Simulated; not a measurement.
**Two runs on InHg**

The cell is COD entry 2106113, as deposited and not checked against the literature; nothing was relaxed.

First run: DFT, PBE, all-electron PAW with datasets made for the crystal, scalar-relativistic.

Command: `dft run input.yaml --threads 1 --pin off --max-ram 2048MiB --backend cpu --events-out ev --progress --plain --runs-dir out` The run took 26 s on 1 thread of Arm Neoverse V1 (shared host), peak memory 0.61 GiB.

```yaml
crystal:
  lattice:
    - [1.7860015713, 1.031148488, 4.38933]
    - [-1.7860015713, 1.031148488, 4.38933]
    - [0.0, -2.062296976, 4.38933]
  atoms:
    - { symbol: In, position: [0.5, 0.5, 0.5] }
    - { symbol: Hg, position: [0.0, 0.0, 0.0] }
kpoints:
  mp_grid: { grid: [11, 11, 11] }
  band_path:
    path:
      - [0.0, 0.0, 0.0]
      - [0.5, 0.5, 0.5]
      - [0.7965412235, 0.2034587765, 0.5]
      - [0.5, -0.2034587765, 0.2034587765]
      - [0.5, 0.0, 0.0]
      - [0.0, 0.0, 0.0]
      - [0.3517293882, -0.3517293882, 0.0]
      - [0.6482706118, 0.0, 0.3517293882]
      - [0.5, 0.0, 0.5]
    npoints: 8
scf:
  occupations: { method: fermi_dirac, width: 0.05 }
hamiltonian:
  xc: pbe
  pseudopotentials: { kind: all_electron, datasets: crystal }
output:
  forces: true
  stress: true
  eigenvalues: true
  efg: { contact_densities: true }
```

Result: converged; pressure 4.59 GPa; 9 SCF iterations.

No spin–orbit coupling, which matters for the heavy atoms here.

The input is then changed:

```diff
@@ -22,5 +22,6 @@
     npoints: 8
 scf:
-  occupations: { method: fermi_dirac, width: 0.05 }
+  occupations: { method: methfessel_paxton, width: 0.001 }
+  convergence: { dr2_threshold: 1.0e-11 }
 hamiltonian:
   xc: pbe
```

(1) What does the second run give?

Answers

(1) It converged; energy at zero smearing +0.5 meV/atom from the first run; pressure 4.71 GPa; 10 SCF iterations.
